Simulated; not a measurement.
## ZrW2, a database entry at a rescaled volume

```
CELL_PARAMETERS angstrom
0.00000 3.86987 3.86987
3.86987 0.00000 3.86987
3.86987 3.86987 0.00000
ATOMIC_POSITIONS crystal
W 0.62500 0.62500 0.62500
W 0.12500 0.62500 0.62500
W 0.62500 0.62500 0.12500
W 0.62500 0.12500 0.62500
Zr 0.00000 0.00000 0.00000
Zr 0.25000 0.25000 0.25000
```

Method: r2SCAN, no spin polarisation; PAW, plane waves to 500 eV, 8×8×8 Γ-centred mesh, fermi-dirac occupations (width 0.1 eV), atoms fixed.

Q: What does the stress say?

A: The pressure is -8.8 GPa (compression positive), so with the atoms held at these fractions the cell would first shrink.

Q: What do density and ELF say about some of the short contacts?

A: W–W at 2.74 Å: least valence density 0.41 e/Å³ and ELF 0.34 there. W–Zr at 3.21 Å: least valence density 0.20 e/Å³ and ELF 0.22 there. Zr–Zr at 3.35 Å: least valence density 0.13 e/Å³ and ELF 0.15 there. Both are smooth PAW fields, read partly inside the augmentation spheres.

Q: Is it stable against the elements?

A: -0.12 eV an atom against the elements' usual phases (free molecules for gases, crystals otherwise, with no correction for O₂ or N₂), so it is bound against them; other compounds may still compete. Relaxing would lower it.

Q: Metal or insulator?

A: It is a metal, with about 2.5 states/eV a cell as the mean within 0.25 eV of the Fermi level, mostly W d (59 %) and Zr d (27 %).

Origin: a database entry at a rescaled volume.

Time and hardware: the run behind this (6 atoms in its input) took 57 s (wall time) on one thread (processor not recorded). The program was a development build.
